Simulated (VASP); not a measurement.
Input of a VASP 6.6.1 run:

INCAR

```
SYSTEM = LiTaO3
  PREC = Accurate
  ENCUT = 520
  EDIFF = 1E-7
  ISMEAR = 0
  SIGMA = 0.02
  LREAL = .FALSE.
  LASPH = .TRUE.
  NELM = 60
  ALGO = Normal
  ISIF = 2
  LWAVE = .FALSE.
  LCHARG = .FALSE.
  LMAXMIX = 4
  GGA = PS
```

Contents of KPOINTS:

```
Automatic mesh
0
G
  6 6 6
  0 0 0
```

POSCAR

```
LiTaO3
1.0
    2.5700900000      1.4838400000      4.5907200000
   -2.5700900000      1.4838400000      4.5907200000
    0.0000000000     -2.9676800000      4.5907200000
Li Ta O
2 2 6
Direct
    0.7173400000      0.7173400000      0.7173400000
    0.2173400000      0.2173400000      0.2173400000
    0.0006800000      0.0006800000      0.0006800000
    0.5006800000      0.5006800000      0.5006800000
    0.2743400000      0.6338600000      0.8826800000
    0.6338600000      0.8826800000      0.2743400000
    0.8826800000      0.2743400000      0.6338600000
    0.3826800000      0.1338600000      0.7743400000
    0.7743400000      0.3826800000      0.1338600000
    0.1338600000      0.7743400000      0.3826800000
```

File KPOINTS_OPT:

```
path GLB1,BZGX,QFP1Z,LP
15
line-mode
reciprocal
 0.0000000000  0.0000000000  0.0000000000  G
 0.5000000000  0.0000000000  0.0000000000  L

 0.5000000000  0.0000000000  0.0000000000  L
 0.5000000000  0.2363167321 -0.2363167321  B1

 0.7636832679  0.5000000000  0.2363167321  B
 0.5000000000  0.5000000000  0.5000000000  Z

 0.5000000000  0.5000000000  0.5000000000  Z
 0.0000000000  0.0000000000  0.0000000000  G

 0.0000000000  0.0000000000  0.0000000000  G
 0.3681583661  0.0000000000 -0.3681583661  X

 0.6318416339  0.3681583661  0.0000000000  Q
 0.5000000000  0.5000000000  0.0000000000  F

 0.5000000000  0.5000000000  0.0000000000  F
 0.6318416339  0.6318416339  0.2363167321  P1

 0.6318416339  0.6318416339  0.2363167321  P1
 0.5000000000  0.5000000000  0.5000000000  Z

 0.5000000000  0.0000000000  0.0000000000  L
 0.7636832679  0.3681583661  0.3681583661  P
```

Potentials or basis: VASP PAW PBE potentials, release 64 (Li_sv, Ta_pv, O).

Launch:

```bash
$ cat potpaw_PBE.64/Li_sv/POTCAR potpaw_PBE.64/Ta_pv/POTCAR potpaw_PBE.64/O/POTCAR > POTCAR
$ mpirun -np 1 vasp_std > vasp.out
```

(1) Estimate the band gap on the k mesh.

(2) What does it give for the band gap along the path?

## Answers

(1) 3.71 eV, indirect (least direct gap 3.73 eV).

(2) 3.71 eV, indirect (least direct gap 3.73 eV).

Caveat: spin-orbit coupling is left out, which moves the levels of the heavy elements.

Run time: the PBEsol band structure behind this (10 atoms in its input) took 10 min (wall time) on one MPI rank of Intel Xeon Platinum 8488C (Sapphire Rapids). The host was shared with other jobs.
